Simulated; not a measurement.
# Two states of FeBiO₃

```
Bi Fe O
1.0
     2.80209   -1.61779    9.29077
    -2.80209    1.61778    4.64538
     2.80209    4.85335    0.00000
Bi Fe O
4 4 12
Direct
  0.00060 0.00060 0.00000
  0.50060 0.00060 0.50000
  0.00060 0.50060 0.50000
  0.50060 0.50060 0.00000
  0.22070 0.22070 0.00000
  0.72070 0.22070 0.50000
  0.22070 0.72070 0.50000
  0.72070 0.72070 0.00000
  0.16885 0.52610 0.23285
  0.66885 0.52610 0.73285
  0.23105 0.40170 0.70495
  0.73105 0.40170 0.20495
  0.46390 0.93600 0.06220
  0.96390 0.93600 0.56220
  0.16885 0.02610 0.26715
  0.66885 0.02610 0.76715
  0.23105 0.90170 0.79505
  0.73105 0.90170 0.29505
  0.46390 0.43600 0.43780
  0.96390 0.43600 0.93780
```

Single point with PBE, with U_eff = 4.77 eV on Fe d (all-electron-ortho-atomic projectors). Cutoff 420 eV, PAW datasets, 3×4×3 (shifted by 0.5, 0.5, 0.5 steps) k mesh, fermi-dirac filling (width 0.0145 eV).

State A: Fe5 up, Fe6 up, Fe7 down, Fe8 down (collinear spin). State B: Fe5 up, Fe6 up, Fe7 up, Fe8 down (collinear spin).

Q: Compare the two self-consistent states.

A: State A is lower by 23.4 meV an atom at zero smearing.

```
state  free energy (meV/atom)  largest moment in a small sphere (μB)  net moment (μB/cell)  gap on mesh (eV)  pressure (GPa)  largest force (eV/Å)
    A                     0.0                                   3.85                  0.00              2.52             3.4                  0.21
    B                    23.4                                   3.94                 10.00              1.65             4.1                  0.43
```

Origin: a database entry at a rescaled volume. Caveats: an odd or shifted mesh can miss the band edges, so this level's true gap may be smaller; no spin-orbit coupling, which can shift this gap by tenths of an eV; gaps of Fe, Co and Ni magnets come out low on these datasets.

Of two timed runs behind this (inputs of 20 atoms), the shorter needed 56 s of wall time and the longer 58 s, on 4 threads (processor not recorded). The program was a development build.
